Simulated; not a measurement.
## BaCeO₃ — Ba-135 nuclear quadrupole resonance

Cell: a computed structure from the Materials Project (it need not be an observed phase).

```cif
data_BaCeO3
_symmetry_space_group_name_H-M 'Pnma'
_symmetry_Int_Tables_number 62
_cell_length_a 6.2476
_cell_length_b 8.8126
_cell_length_c 6.2597
_cell_angle_alpha 90.000
_cell_angle_beta 90.000
_cell_angle_gamma 90.000
loop_
_atom_site_label
_atom_site_type_symbol
_atom_site_symmetry_multiplicity
_atom_site_Wyckoff_symbol
_atom_site_fract_x
_atom_site_fract_y
_atom_site_fract_z
Ba Ba 4 c 0.0233 0.2500 0.5067
Ce Ce 4 a 0.5000 0.0000 0.5000
O9 O 4 c 0.4827 0.2500 0.4252
O13 O 8 d 0.2783 0.0404 0.7775
```

One atom of each set is listed.

Computed with an electronic-structure code: DFT, r2SCAN, plane waves and PAW, scalar-relativistic, 500 eV cutoff, Γ-centred 4×3×4 k-points, Fermi–Dirac smearing 0.02 eV.

Ba-135: I = 3/2, Q = 153.0 mb (year-2017 value). Static lattice, zero field.

**Question.** Predict the zero-field Ba-135 lines of each site.

**Answer.** For I = 3/2 there is one line, ν = (|C_Q|/2)(1 + η²/3)^½.

```
site  atoms  V_zz (10²¹ V/m²)  C_Q (MHz)     η  line frequencies (MHz)
  Ba      4             -7.43      -27.5  0.08                    13.8
```

**Question.** And for ¹³⁷Ba (I = 3/2, Q = 236.0 mb) on Ba?

**Answer.** C_Q scales with Q to -42.4 MHz, with lines at 21.2 MHz.

Without spin–orbit coupling (the program notes it for Ba) the gradients can shift by some per cent, and by up to a factor of two, as the program warns.

Time and hardware: the run behind this (20 atoms in its input) took 5.2 min of wall time on one thread of Intel Xeon Platinum 8259CL (Skylake/Cascade Lake). Launch command: `dft run input.yaml --threads 1 --pin off --max-ram 2560MiB --backend cpu --events-out ev --progress --plain --runs-dir out`. The host was shared, and the program was a development build.
